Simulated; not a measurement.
Computed with DFT PBE, scalar-relativistic, plane waves, PAW. Settings: cutoff 420 eV, Γ-centred meshes no coarser than 0.19 Å⁻¹ for metals and 0.3 Å⁻¹ for insulators (2π included), Gaussian smearing.

These are static lattice energies at zero pressure. The comparison covers the computed candidates alone. For metals, differences of a few meV/atom aren't resolved. Spin–orbit coupling is left out. No run is spin-polarised.

Problem. Which is lower for MoIr₃, the Li3N or the Cu3Au (L1_2) structure, and by how much?

Solution. The Cu3Au (L1_2) structure, by 1841 meV/atom. It takes 14.7 Å³/atom against 21.0.

Problem. Which is lower for MoIr₃, the Ni3Sn (D0_19) or the Li3N structure, and by how much?

Solution. The Ni3Sn (D0_19) structure, by 1908 meV/atom. It takes 14.6 Å³/atom against 21.0.

Problem. Which is lower for MoIr₃, the Ni3Sn (D0_19) or the Cu3Au (L1_2) structure, and by how much?

Solution. The Ni3Sn (D0_19) structure, by 67 meV/atom. It takes 14.6 Å³/atom against 14.7.

Time and hardware: 5 of the runs behind this (PBE cell relaxation) took 2.9 s to 3.6 min of wall time each (median 21 s), on 1 to 4 threads of various Arm Neoverse and Intel Xeon processors (where recorded). Some hosts were shared, so the times are rough. The program was a development build.
